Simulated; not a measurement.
A relaxation computed with an electronic-structure code, from input to last step.

```yaml
crystal:
  lattice:
    - [5.93306391, 0.0, 0.0]
    - [0.0, 5.93306391, 0.0]
    - [0.0, 0.0, 5.93306391]
  atoms:
    - { symbol: Li, position: [0.0, 0.0, 0.5] }
    - { symbol: Li, position: [0.0, 0.5, 0.0] }
    - { symbol: Li, position: [0.5, 0.0, 0.0] }
    - { symbol: V, position: [0.0, 0.0, 0.0] }
    - { symbol: S, position: [0.20900201, 0.20900201, 0.20900201] }
    - { symbol: S, position: [0.20900201, 0.79099799, 0.79099799] }
    - { symbol: S, position: [0.79099799, 0.20900201, 0.79099799] }
    - { symbol: S, position: [0.79099799, 0.79099799, 0.20900201] }
basis:
  ecutwfc: 420
kpoints:
  mp_grid: { grid: [4, 4, 4] }
hamiltonian:
  xc: pbe
  dispersion: d3bj
scf:
  occupations: { method: gaussian, width: 0.02 }
output:
  forces: true
  stress: true
  eigenvalues: true
  write_density: true
  write_potential: true
  elf: true
  volumetric_format: npy
relax:
  adjacent_minimum: "off"
  f_tol: 0.02
  max_steps: 70
  cell: { stress_tol: 0.1 }
```

```bash
dft run input.yaml --threads 2 --pin off --max-ram 5120MiB --backend cpu --events-out ev --progress --plain --runs-dir out
```

Level of theory: DFT PBE+D3(BJ), scalar-relativistic, plane waves, PAW.

Of 4 frames 4 are shown, positions in Å and forces in eV/Å; the SCF threshold varies from step to step. Steps run on the plane waves of an earlier cell, with a Pulay correction in the pressure. The basis is chosen afresh for the last frame, the zero of the energies, and can be on the way; energy and pressure step there, also at an unchanged geometry.

```xyz
8
Lattice="5.9331 0.0000 0.0000 0.0000 5.9331 0.0000 0.0000 0.0000 5.9331" Properties=species:S:1:pos:R:3:forces:R:3 pbc="T T T" step=1 free_energy_over_end_meV_per_atom=7.31 pressure_GPa=-0.61
Li    0.0000    0.0000    2.9665    0.0000    0.0000    0.0000
Li    0.0000    2.9665    0.0000    0.0000    0.0000    0.0000
Li    2.9665    0.0000    0.0000    0.0000    0.0000    0.0000
V     0.0000    0.0000    0.0000    0.0000    0.0000    0.0000
S     1.2400    1.2400    1.2400    0.1060    0.1060    0.1060
S     1.2400    4.6930    4.6930    0.1060   -0.1060   -0.1060
S     4.6930    1.2400    4.6930   -0.1060    0.1060   -0.1060
S     4.6930    4.6930    1.2400   -0.1060   -0.1060    0.1060
8
Lattice="5.8440 0.0000 0.0000 0.0000 5.8440 0.0000 0.0000 0.0000 5.8440" Properties=species:S:1:pos:R:3:forces:R:3 pbc="T T T" step=2 free_energy_over_end_meV_per_atom=1.42 pressure_GPa=-0.54
Li    0.0000    0.0000    2.9220    0.0000    0.0000    0.0000
Li    0.0000    2.9220    0.0000    0.0000    0.0000    0.0000
Li    2.9220    0.0000    0.0000    0.0000    0.0000    0.0000
V     0.0000    0.0000    0.0000    0.0000    0.0000    0.0000
S     1.2453    1.2453    1.2453   -0.0120   -0.0120   -0.0120
S     1.2453    4.5987    4.5987   -0.0120    0.0120    0.0120
S     4.5987    1.2453    4.5987    0.0120   -0.0120    0.0120
S     4.5987    4.5987    1.2453    0.0120    0.0120   -0.0120
8
Lattice="5.7645 0.0000 0.0000 0.0000 5.7645 0.0000 0.0000 0.0000 5.7645" Properties=species:S:1:pos:R:3:forces:R:3 pbc="T T T" step=3 free_energy_over_end_meV_per_atom=-0.10 pressure_GPa=0.05
Li    0.0000    0.0000    2.8822    0.0000    0.0000    0.0000
Li    0.0000    2.8822    0.0000    0.0000    0.0000    0.0000
Li    2.8822    0.0000    0.0000    0.0000    0.0000    0.0000
V     0.0000    0.0000    0.0000    0.0000    0.0000    0.0000
S     1.2441    1.2441    1.2441    0.0030    0.0030    0.0030
S     1.2441    4.5204    4.5204    0.0030   -0.0030   -0.0030
S     4.5204    1.2441    4.5204   -0.0030    0.0030   -0.0030
S     4.5204    4.5204    1.2441   -0.0030   -0.0030    0.0030
8
Lattice="5.7645 0.0000 0.0000 0.0000 5.7645 0.0000 0.0000 0.0000 5.7645" Properties=species:S:1:pos:R:3:forces:R:3 pbc="T T T" step=4 free_energy_over_end_meV_per_atom=0.00 pressure_GPa=0.06
Li    0.0000    0.0000    2.8822    0.0000    0.0000    0.0000
Li    0.0000    2.8822    0.0000    0.0000    0.0000    0.0000
Li    2.8822    0.0000    0.0000    0.0000    0.0000    0.0000
V     0.0000    0.0000    0.0000    0.0000    0.0000    0.0000
S     1.2441    1.2441    1.2441    0.0040    0.0040    0.0040
S     1.2441    4.5204    4.5204    0.0040   -0.0040   -0.0040
S     4.5204    1.2441    4.5204   -0.0040    0.0040   -0.0040
S     4.5204    4.5204    1.2441   -0.0040   -0.0040    0.0040
```

The run took 15 s on 2 threads of Arm Neoverse V1, on a shared host, peak memory 0.43 GiB.